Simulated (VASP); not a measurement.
A calculation with VASP 6.6.1 of CoMoP2 (native input, structure from a POSCAR):

Contents of INCAR:

```
SYSTEM = CoMoP2
PREC = Accurate ; ENCUT = 520
EDIFF = 1E-7 ; ISMEAR = 0
SIGMA = 0.1 ; LREAL = .FALSE.
LASPH = .TRUE. ; NELM = 120
ALGO = Fast ; ISIF = 2
LWAVE = .FALSE. ; LCHARG = .FALSE.
ISPIN = 2 ; MAGMOM = 1 1 2 2 0 0 0 0
LORBIT = 11 ; LMAXMIX = 4
GGA = RP ; NBANDS = 47
```

The input KPOINTS:

```
regular mesh
0
G
  9 9 3
  0 0 0
```

POSCAR

```
CoMoP2
1.0
    3.2941430499      0.0000000000      0.0000000000
   -1.6470715250      2.8528115649      0.0000000000
    0.0000000000      0.0000000000     11.1063547100
Mo Co P
2 2 4
Direct
    0.0000000000      0.0000000000      0.7500000000
    0.0000000000      0.0000000000      0.2500000000
    0.0000000000      0.0000000000      0.5000000000
    0.0000000000      0.0000000000      0.0000000000
    0.3333333333      0.6666666667      0.3911928600
    0.6666666667      0.3333333333      0.6088071400
    0.6666666667      0.3333333333      0.8911928600
    0.3333333333      0.6666666667      0.1088071400
```

Potentials or basis: VASP PAW PBE potentials, release 64 (Mo_sv, Co, P).

The run is started by

```bash
$ cat potpaw_PBE.64/Mo_sv/POTCAR potpaw_PBE.64/Co/POTCAR potpaw_PBE.64/P/POTCAR > POTCAR
$ mpirun -np 1 vasp_std > vasp.out
```

The cell comes from a database or a generator and needn't be the stable form of this composition.

**Question.** Write the same calculation in another form: ASE script, structure typed inline.

**Answer.** As run:

The input run.py:

```python
from ase import Atoms
from ase.calculators.vasp import Vasp
from ase.dft.bandgap import bandgap

atoms = Atoms(
    ['Mo', 'Mo', 'Co', 'Co', 'P', 'P', 'P', 'P'],
    cell=[[3.2941430499, 0.0, 0.0], [-1.647071525, 2.8528115649, 0.0], [0.0, 0.0, 11.10635471]],
    scaled_positions=[[0.0, 0.0, 0.75], [0.0, 0.0, 0.25], [0.0, 0.0, 0.5], [0.0, 0.0, 0.0], [0.3333333333, 0.6666666667, 0.39119286], [0.6666666667, 0.3333333333, 0.60880714], [0.6666666667, 0.3333333333, 0.89119286], [0.3333333333, 0.6666666667, 0.10880714]],
    pbc=True,
)
atoms.set_initial_magnetic_moments([1.0, 1.0, 2.0, 2.0, 0.0, 0.0, 0.0, 0.0])
calc = Vasp(
    directory='calc',
    xc='rpbe',
    pp='PBE',
    setups='recommended',
    prec='Accurate',
    encut=520,
    ediff=1e-07,
    ismear=0,
    sigma=0.1,
    lreal=False,
    lasph=True,
    nelm=120,
    algo='Normal',
    isif=2,
    lwave=False,
    lcharg=False,
    ispin=2,
    lorbit=11,
    lmaxmix=4,
    kpts=[9, 9, 3],
    gamma=True,
)
atoms.calc = calc

print('energy (eV):', atoms.get_potential_energy())
print('free energy (eV):', atoms.get_potential_energy(force_consistent=True))
print('forces (eV/A):')
print(atoms.get_forces())
print('stress (eV/A^3, Voigt):', atoms.get_stress())
print('Fermi level (eV):', calc.get_fermi_level())
print('moment (muB):', atoms.get_magnetic_moment())
print('site moments (muB):', atoms.get_magnetic_moments())
gap, top, bottom = bandgap(calc)
print('band gap (eV):', gap, 'from (spin, k, band)', top, 'to', bottom)
```

Potentials or basis: VASP PAW PBE potentials, release 64 (Mo_sv, Co, P).

Run with:

```bash
$ python run.py
```

Both were run:

|  | native input, structure from a POSCAR | ASE script, structure typed inline |
| --- | --- | --- |
| Pressure | 5.9 GPa | 5.9 GPa |
| Largest force | 0.015 eV/Å | 0.015 eV/Å |
| Band gap on the k mesh | none (metal or under the smearing width) | none (metal or under the smearing width) |
| Net moment | 0.00 μB per cell | 0.00 μB per cell |
| Valence electrons inside the program's atomic spheres | Mo 12.54; Co 8.72; P 2.50 | Mo 12.54; Co 8.72; P 2.50 |

Keys that steer only the numerical path or the files written may differ.

Caveat: the starting moments collapsed, and a magnetic state may lie lower; the PAW data sets were made with another functional, which shifts forces and pressure a little.

Run times: of two timed runs behind this (RPBE single point; inputs of 8 atoms), the shorter took 4 min of wall time and the longer 4.3 min, on one MPI rank of Intel Xeon Platinum 8375C (Ice Lake). The hosts were shared, so the times are rough.
